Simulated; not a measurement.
**17O nuclear quadrupole resonance in SiO2**

Cell: a computed structure from the Materials Project (it need not be an observed phase), atoms as given.

```cif
data_SiO2
_symmetry_space_group_name_H-M 'Ama2'
_symmetry_Int_Tables_number 40
_cell_length_a 8.2771
_cell_length_b 8.8087
_cell_length_c 4.9620
_cell_angle_alpha 90.000
_cell_angle_beta 90.000
_cell_angle_gamma 90.000
loop_
_atom_site_label
_atom_site_type_symbol
_atom_site_symmetry_multiplicity
_atom_site_Wyckoff_symbol
_atom_site_fract_x
_atom_site_fract_y
_atom_site_fract_z
Si Si 8 c 0.9373 0.1642 0.5045
O5 O 4 a 0.0000 0.0000 0.6034
O6 O 8 c 0.5433 0.7833 0.2486
O7 O 4 b 0.2500 0.8438 0.4174
```

One atom of each set is listed; the run and its k-mesh use a cell of 12 atoms with edges of 8.28, 5.06, 5.06 Å.

Level of theory: DFT, r2SCAN, plane waves and PAW, scalar-relativistic, 500 eV cutoff, Γ-centred 3×6×6 k-points, Fermi–Dirac smearing 0.02 eV.

17O: I = 5/2, Q = -25.58 mb (year-2017 value). Static lattice, zero field.

**Question.** Predict the zero-field 17O lines of each site.

**Answer.** For I = 5/2 and η = 0 the lines are 3|C_Q|/20 and twice that; η pulls their ratio below 2.

```json
{"site": "O5", "atoms": "2", "V_zz (10²¹ V/m²)": "9.06", "C_Q (MHz)": "-5.61", "η": "0.18", "line frequencies (MHz)": "0.869, 1.67"}
{"site": "O6", "atoms": "4", "V_zz (10²¹ V/m²)": "9.21", "C_Q (MHz)": "-5.69", "η": "0.15", "line frequencies (MHz)": "0.876, 1.70"}
{"site": "O7", "atoms": "2", "V_zz (10²¹ V/m²)": "9.26", "C_Q (MHz)": "-5.73", "η": "0.13", "line frequencies (MHz)": "0.875, 1.71"}
```

At O5, O6 and O7 V_zz runs parallel to the line that joins its two neighbours (within 1°) in each case.

Time and hardware: the run behind this (12 atoms in its input) took 45 s on one thread of Arm Neoverse V2. Command: `dft run input.yaml --threads 1 --pin off --max-ram 2560MiB --backend cpu --events-out ev --progress --plain --runs-dir out`. The host was shared, so the time is rough. The program was a development build.
